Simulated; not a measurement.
Wanted: the native input for a run.

- Task: band structure
- Functional: r2SCAN
- Potentials or basis: built-in PAW
- Cutoff: 500 eV (not typed: the program's choice for these potentials)
- k mesh: 9 × 9 × 5
- Occupations: fermi-dirac, width 0.05 eV
- Spin: no spin polarisation
- Path: [["G", "M", "K", "G", "A", "L", "H", "A"], ["L", "M"], ["K", "H"]]
- Points for each segment of the path: 14

The system is TiS2.

```
CELL_PARAMETERS angstrom
3.41200 0.00000 0.00000
-1.70600 2.95488 0.00000
0.00000 0.00000 5.69500
ATOMIC_POSITIONS crystal
Ti 0.00000 0.00000 0.00000
S 0.66667 0.33333 0.75000
S 0.33333 0.66667 0.25000
```

These files were run (other wordings do the same):

input.yaml

```yaml
crystal:
  lattice:
    - [3.412, 0.0, 0.0]
    - [-1.706, 2.9548786777, 0.0]
    - [0.0, 0.0, 5.695]
  atoms:
    - { symbol: Ti, position: [0.0, 0.0, 0.0] }
    - { symbol: S, position: [0.6666666667, 0.3333333333, 0.75] }
    - { symbol: S, position: [0.3333333333, 0.6666666667, 0.25] }
hamiltonian:
  xc: r2scan
  pseudopotentials: { kind: paw }
kpoints:
  mp_grid: { grid: [9, 9, 5] }
  band_path:
    path:
      - [[0.0, 0.0, 0.0], [0.5, 0.0, 0.0], [0.3333333333, 0.3333333333, 0.0], [0.0, 0.0, 0.0], [0.0, 0.0, 0.5], [0.5, 0.0, 0.5], [0.3333333333, 0.3333333333, 0.5], [0.0, 0.0, 0.5]]
      - [[0.5, 0.0, 0.5], [0.5, 0.0, 0.0]]
      - [[0.3333333333, 0.3333333333, 0.0], [0.3333333333, 0.3333333333, 0.5]]
    npoints: 14
scf:
  occupations: { method: fermi_dirac, width: 0.05 }
  n_extra_bands: 7
output:
  forces: true
  stress: true
  eigenvalues: true
  fatbands: false
```

Potentials or basis: built-in PAW.

Run with:

```sh
$ dft run input.yaml --threads 2 --pin off --max-ram 5632MiB --backend cpu --events-out ev --progress --plain --runs-dir out
```

Results of the run:

- Pressure: -0.2 GPa
- Largest force: 0.315 eV/Å
- Band gap on the k mesh: 0.12 eV, indirect (least direct gap 0.61 eV)
- Band gap along the path: 0.09 eV, indirect (least direct gap 0.61 eV)

Caveat: the PAW data sets come from PBE, with cores solved anew for the run's functional, which leaves a small shift of forces and pressure.

Wall time 2.4 s on 2 threads of AMD EPYC 9R45 96-Core Processor (Zen 5), on a shared host, peak memory 0.54 GiB.
